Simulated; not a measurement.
## K2Sn2O3: ¹¹⁹Sn Mössbauer parameters

Cell: a computed structure from the Materials Project (it need not be an observed phase), atoms as given.

```xyz
14
Lattice="-4.1784 4.1784 4.1784 4.1784 -4.1784 4.1784 4.1784 4.1784 -4.1784" Properties=species:S:1:pos:R:3 pbc="T T T"
K     2.0085   -2.0085    2.1699
K    -2.0085    2.1699    2.0085
K     2.1699    2.0085   -2.0085
K     2.0085    2.0085    2.0085
Sn    0.0356    0.0356    0.0356
Sn    4.1428    0.0356   -0.0356
Sn   -0.0356    4.1428    0.0356
Sn    0.0356   -0.0356    4.1428
O    -2.0892    4.0283    4.1784
O     2.0892    0.1502    4.1784
O     4.1784    2.0892    0.1502
O     4.0283    4.1784   -2.0892
O     0.1502    4.1784    2.0892
O     4.1784   -2.0892    4.0283
```

Atoms are numbered from 1 in the order listed; like atoms form one site, named after its first atom.

Computed with an electronic-structure code: DFT, PBE, plane waves and PAW, scalar-relativistic, 420 eV cutoff, Γ-centred 4×4×4 k-points, Fermi–Dirac smearing 0.02 eV.

Isomer shifts (against SnO₂) follow from the electron density at the nucleus, δ = α(ρ − ρ₀), with α = 0.099 mm s⁻¹ a₀³ and ρ₀ = 183191.44 a₀⁻³ from a line fitted to 8 measured compounds at this level of theory (rms miss 0.12 mm/s). ΔE_Q = ½eQV_zz(1 + η²/3)^½ with Q = -0.132 b for the 23.9 keV state.

**Question.** Where do the absorption lines lie?

**Answer.** Sn (4 atoms a cell): δ = 2.24, |ΔE_Q| = 1.69 mm/s, a doublet at 1.40 and 3.08 mm/s.

The largest force is 0.4 eV/Å, so the atoms aren't at the calculated equilibrium and relaxing them would move these values. Without spin–orbit coupling (the program notes it for Sn) the gradients can shift by some per cent, and by up to a factor of two, as the program warns.

Timing: the run behind this (14 atoms in its input) took 25 s of wall time on one thread of Arm Neoverse V2. Command: `dft run input.yaml --threads 1 --pin off --max-ram 2560MiB --backend cpu --events-out ev --progress --plain --runs-dir out`. The host was shared, and the program was a development build.
